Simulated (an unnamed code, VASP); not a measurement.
## BaO2: VASP beside the unnamed code

```
Ba O
1.0
    -1.90080    1.90080    3.38930
     1.90080   -1.90080    3.38930
     1.90080    1.90080   -3.38930
Ba O
1 2
Cartesian
  0.0000 0.0000 0.0000
  0.0000 0.0000 4.1302
  0.0000 0.0000 2.6484
```

Alike in both runs: task single point; functional PBE; k mesh 10 × 10 × 10; occupations gaussian, width 0.1 eV; no spin polarisation.

|  | VASP | unnamed code |
| --- | --- | --- |
| version | VASP 6.6.1 | unnamed code |
| potentials or method | VASP PAW PBE potentials, release 64 (Ba_sv_GW, O_GW) | unnamed-code PAW |
| plane-wave cutoff (eV) | 550 | 420 |
| valence electrons in the cell | 22 | 22 |

```csv
,VASP,unnamed code,unnamed code less VASP
gap on the k mesh at the Fermi level (eV),2.27,2.26,-0.004
least direct gap on the mesh (eV),2.27,2.26,-0.004
pressure (GPa),3.0,2.9,-0.06
largest component of the traceless stress (GPa),1.00,0.79,-0.213
rms of the force components (eV/Å),0.077,0.034,-0.0432
```

Atom by atom the forces differ by 0.043 eV/Å (rms over components).

Caveats: spin-orbit coupling is left out, which moves the levels of the heavy elements; the pressure holds a Pulay correction of +0.5 GPa for the finite cutoff (unnamed code). A k mesh can miss the band edges.

Run times:

|  | VASP | unnamed code |
| --- | --- | --- |
| wall time | not given | 2 s |
| run on | 1 core | 2 threads |
| processor | Intel Xeon 6975P-C (Granite Rapids) | Arm Neoverse V2 |
| launch command | `mpirun -np 1 vasp_std > vasp.out` | `dft run input.yaml --threads 2 --pin off --max-ram 5632MiB --backend cpu --events-out ev --progress --plain --runs-dir out` |

Each time is that of a single run on a host shared with other jobs, which can slow it. A time includes anything else that the run computed. The unnamed code was a development build. These times show the scale of the cost.
